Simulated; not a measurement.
# ZnS (Wurtzite-2H): the effect of functional

The system is ZnS (Wurtzite-2H).

```
CELL_PARAMETERS angstrom
3.81100 0.00000 0.00000
-1.90550 3.30042 0.00000
0.00000 0.00000 6.23400
ATOMIC_POSITIONS crystal
Zn 0.66667 0.33333 0.50000
Zn 0.33333 0.66667 0.00000
S 0.66667 0.33333 0.88500
S 0.33333 0.66667 0.38500
```

Alike in all runs:

- Program: an electronic-structure code
- Task: band structure
- Potentials or basis: all-electron LAPW, scalar-relativistic
- Basis error allowed: 0.002 eV/atom
- k mesh: 8 × 8 × 5
- Occupations: fermi-dirac, width 0.05 eV
- Spin: no spin polarisation

```tsv
functional	cutoff	gap on the mesh (eV)	pressure (GPa)	largest force (eV/Å)
PBE	264 eV (chosen from the basis error)	?	?	?
LDA	265 eV (chosen from the basis error)	1.99	-3.9	0.30
PBEsol	264 eV (chosen from the basis error)	2.11	-1.3	0.31
r2SCAN	264 eV (chosen from the basis error)	2.83	0.2	0.32
```

**Question.** What does the run with functional PBE give?

**Answer.** gap on the mesh 2.25 eV; pressure 2.3 GPa; largest force 0.32 eV/Å.

Wall-clock times with 4 atoms in the input: LDA band structure, 31 s; PBE band structure, 32 s; PBEsol band structure, 32 s; r2SCAN band structure, 35 s. They ran on 2 threads of Arm Neoverse V1. Each time covers all that its run computed. The hosts were shared, and the program was a development build.
